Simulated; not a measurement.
A run of the program is set up as follows.

The input input.yaml:

```yaml
crystal:
  lattice:
    - [3.7204640793, 0.0, 0.0]
    - [-1.8602320396, 3.2220164065, 0.0]
    - [0.0, 0.0, 7.1482664684]
  atoms:
    - { symbol: Te, position: [0.3333333333, 0.6666666667, 0.25436777] }
    - { symbol: Te, position: [0.6666666667, 0.3333333333, 0.74563223] }
    - { symbol: Nb, position: [0.0, 0.0, 0.0] }
kpoints:
  mp_grid: { grid: [6, 6, 3] }
  band_path:
    path:
      - [0.0, 0.0, 0.0]
      - [0.5, 0.0, 0.0]
      - [0.3333333333, 0.3333333333, 0.0]
      - [0.0, 0.0, 0.0]
      - [0.0, 0.0, 0.5]
      - [0.5, 0.0, 0.5]
      - [0.3333333333, 0.3333333333, 0.5]
      - [0.0, 0.0, 0.5]
    npoints: 10
scf:
  occupations: { method: fermi_dirac, width: 0.05 }
hamiltonian:
  xc: pbesol
  pseudopotentials: { kind: all_electron, lapw: { basis_error: 0.002 } }
magnetization:
  noncollinear: true
  spin_orbit: true
output:
  forces: true
  stress: true
  eigenvalues: true
```

Potentials or basis: all-electron LAPW, relativistic spinors.

Command:

```sh
$ dft run input.yaml --threads 2 --pin off --max-ram 8192MiB --backend cpu --events-out ev --progress --plain --runs-dir out
```

Estimate the band gap along the path.

none (metal or under the smearing width).

Estimate the pressure.

-3.4 GPa.

Estimate the largest force.

0.124 eV/Å.

Stress tensor (GPa, compression positive):
```
-3.94  0.00  0.00
 0.00 -3.94  0.00
 0.00  0.00 -2.39
```

Caveat: the k mesh is thin for a metal, which can move the energy by tens of meV per atom; this functional lacks dispersion, which binds the layers, so the pressure and a relaxed spacing across them are unreliable.

The PBEsol band structure with spin-orbit coupling behind this (3 atoms in its input) took 2.3 min (wall time) on 2 threads of Arm Neoverse V2, with a peak memory of 0.68 GiB. The host was shared, and the program was a development build.
